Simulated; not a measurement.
# GaAs: energies, forces and stress near the listed structure

How do energy, forces, pressure and gap of GaAs change under moves of single atoms, further strains and shifts, distortions that keep the symmetry? Each case is one self-consistent run.

Program: an electronic-structure code. Level of theory: DFT PBEsol, scalar-relativistic, plane waves, PAW. These are calculated values, not measurements.

## (1) The structure to begin with

Symmetry: Pmm2, No. 25, orthorhombic system. Conventional cell: a = 2.675 Å, b = 5.269 Å, c = 2.822 Å, α = 90.00°, β = 90.00°, γ = 90.00°. Ga (site symmetry mm2) is surrounded by 4 Ga at 2.68 to 2.82 Å and 2 As at 2.82 Å. As (site symmetry mm2) is surrounded by 4 As at 2.68 to 2.82 Å and 2 Ga at 2.82 Å.

Coordinates:

```xyz
2
Lattice="2.6751 0.0000 0.0000 0.0000 5.2695 0.0000 0.0000 0.0000 2.8221" Properties=species:S:1:pos:R:3 pbc="T T T"
Ga    0.0000    2.6347    1.8326
As    0.0000    0.0000    0.0017
```

The structure comes from the Materials Project (structure only).

## (2) A distortion of lower symmetry

What differs from the listed cell: strain xx, yy, zz, yz, xz, xy = -2.9, -1.7, -1.2, +0.0, +0.0, +0.1 %; atoms moved by 0.10 Å root mean square, at most 0.10 Å.

Contents of input.yaml:

```yaml
crystal:
  lattice:
    - [2.5962823947, 0.0032903275, 0.0]
    - [0.0064814579, 5.1816884965, 0.0]
    - [0.0, 0.0, 2.787529275]
  atoms:
    - { symbol: Ga, position: [0.0, 0.5, 0.6139523946] }
    - { symbol: As, position: [0.0, 0.0, 0.0360476054] }
basis:
  ecutwfc: 420
kpoints:
  mp_grid: { grid: [16, 8, 14] }
hamiltonian:
  xc: pbesol
scf:
  occupations: { method: gaussian, width: 0.1 }
output:
  forces: true
  stress: true
  eigenvalues: true
```

## (3) A single atom displaced

Contents of input.yaml:

```yaml
crystal:
  lattice:
    - [2.675063, 0.0, 0.0]
    - [0.0, 5.269478, 0.0]
    - [0.0, 0.0, 2.8221]
  atoms:
    - { symbol: Ga, position: [0.0, 0.5085397453, 0.649387] }
    - { symbol: As, position: [0.0, 0.0, 0.000613] }
basis:
  ecutwfc: 420
kpoints:
  mp_grid: { grid: [16, 8, 14] }
hamiltonian:
  xc: pbesol
scf:
  occupations: { method: gaussian, width: 0.1 }
output:
  forces: true
  stress: true
  eigenvalues: true
```

## (4) A change within the space group

Contents of input.yaml:

```yaml
crystal:
  lattice:
    - [2.7879774092, 0.0, 0.0]
    - [0.0, 5.1839543721, 0.0]
    - [0.0, 0.0, 2.767492365]
  atoms:
    - { symbol: Ga, position: [0.0, 0.5, 0.7379735136] }
    - { symbol: As, position: [0.0, 0.0, -0.0879735136] }
basis:
  ecutwfc: 420
kpoints:
  mp_grid: { grid: [16, 8, 14] }
hamiltonian:
  xc: pbesol
scf:
  occupations: { method: gaussian, width: 0.1 }
output:
  forces: true
  stress: true
  eigenvalues: true
```

## (5) A distortion that keeps the symmetry

Contents of input.yaml:

```yaml
crystal:
  lattice:
    - [2.4462648616, 0.0, 0.0]
    - [0.0, 5.3639070458, 0.0]
    - [0.0, 0.0, 2.796729321]
  atoms:
    - { symbol: Ga, position: [0.0, 0.5, 0.6281262367] }
    - { symbol: As, position: [0.0, 0.0, 0.0218737633] }
basis:
  ecutwfc: 420
kpoints:
  mp_grid: { grid: [16, 8, 14] }
hamiltonian:
  xc: pbesol
scf:
  occupations: { method: gaussian, width: 0.1 }
output:
  forces: true
  stress: true
  eigenvalues: true
```

## (6) A distortion that keeps the symmetry

Contents of input.yaml:

```yaml
crystal:
  lattice:
    - [2.8496376114, 0.0, 0.0]
    - [0.0, 5.4878451683, 0.0]
    - [0.0, 0.0, 2.904194889]
  atoms:
    - { symbol: Ga, position: [0.0, 0.5, 0.5608004864] }
    - { symbol: As, position: [0.0, 0.0, 0.0891995136] }
basis:
  ecutwfc: 420
kpoints:
  mp_grid: { grid: [16, 8, 14] }
hamiltonian:
  xc: pbesol
scf:
  occupations: { method: gaussian, width: 0.1 }
output:
  forces: true
  stress: true
  eigenvalues: true
```

## (7) A change within the space group

Contents of input.yaml:

```yaml
crystal:
  lattice:
    - [2.6899095996, 0.0, 0.0]
    - [0.0, 5.1189290135, 0.0]
    - [0.0, 0.0, 2.81448033]
  atoms:
    - { symbol: Ga, position: [0.0, 0.5, 0.6281262367] }
    - { symbol: As, position: [0.0, 0.0, 0.0218737633] }
basis:
  ecutwfc: 420
kpoints:
  mp_grid: { grid: [16, 8, 14] }
hamiltonian:
  xc: pbesol
scf:
  occupations: { method: gaussian, width: 0.1 }
output:
  forces: true
  stress: true
  eigenvalues: true
```

## (8) A distortion that keeps the symmetry

Contents of input.yaml:

```yaml
crystal:
  lattice:
    - [2.6614469293, 0.0, 0.0]
    - [0.0, 5.194019075, 0.0]
    - [0.0, 0.0, 2.75239413]
  atoms:
    - { symbol: Ga, position: [0.0, 0.5, 0.5962350918] }
    - { symbol: As, position: [0.0, 0.0, 0.0537649082] }
basis:
  ecutwfc: 420
kpoints:
  mp_grid: { grid: [16, 8, 14] }
hamiltonian:
  xc: pbesol
scf:
  occupations: { method: gaussian, width: 0.1 }
output:
  forces: true
  stress: true
  eigenvalues: true
  populations: true
```

## (9) A distortion that keeps the symmetry

Contents of input.yaml:

```yaml
crystal:
  lattice:
    - [2.6036655685, 0.0, 0.0]
    - [0.0, 5.6243773433, 0.0]
    - [0.0, 0.0, 2.989337646]
  atoms:
    - { symbol: Ga, position: [0.0, 0.5, 0.6706477633] }
    - { symbol: As, position: [0.0, 0.0, -0.0206477633] }
basis:
  ecutwfc: 420
kpoints:
  mp_grid: { grid: [16, 8, 14] }
hamiltonian:
  xc: pbesol
scf:
  occupations: { method: gaussian, width: 0.1 }
output:
  forces: true
  stress: true
  eigenvalues: true
  populations: true
```

Before running it: what results should come out? Wanted: for each run, case; energy; pressure; largest force.

The runs gave:

| step | case | energy (meV/atom) | pressure (GPa) | largest force (eV/Å) | gap on the mesh (eV) |
| --- | --- | --- | --- | --- | --- |
| 2 | a distortion of lower symmetry | +0.0 | 0.0 | 0.03 | 0.00 |
| 3 | a single atom displaced | +7.5 | -3.6 | 0.09 | 0.00 |
| 4 | a change within the space group | +13.9 | -2.9 | 0.01 | 0.00 |
| 5 | a distortion that keeps the symmetry | +89.6 | 4.4 | 0.05 | 0.00 |
| 6 | a distortion that keeps the symmetry | +137.7 | -8.9 | 0.02 | 0.00 |
| 7 | a change within the space group | -0.9 | -2.4 | 0.03 | 0.00 |
| 8 | a distortion that keeps the symmetry | +2.1 | -1.1 | 0.03 | 0.00 |
| 9 | a distortion that keeps the symmetry | +115.3 | -6.3 | 0.09 | 0.00 |

Energies are counted from step 2, with the smearing taken to zero. A gap of 0.00 means none on the mesh at this level.

In words: Among the distorted cells of the listed formula and level the largest force, 0.09 eV/Å, comes in step 9, shared by 2 atoms. The pressure is 4.4 GPa in the smallest cell and -8.9 GPa in the largest; between them shape and moved atoms count too. The distorted cells of the listed formula and level show no gap on the mesh.

Time and hardware: 8 timed runs behind this (PBEsol single point; inputs of 2 atoms) took 14 to 26 s of wall time each (median 17 s), on one thread (processor not recorded). The program was a development build.
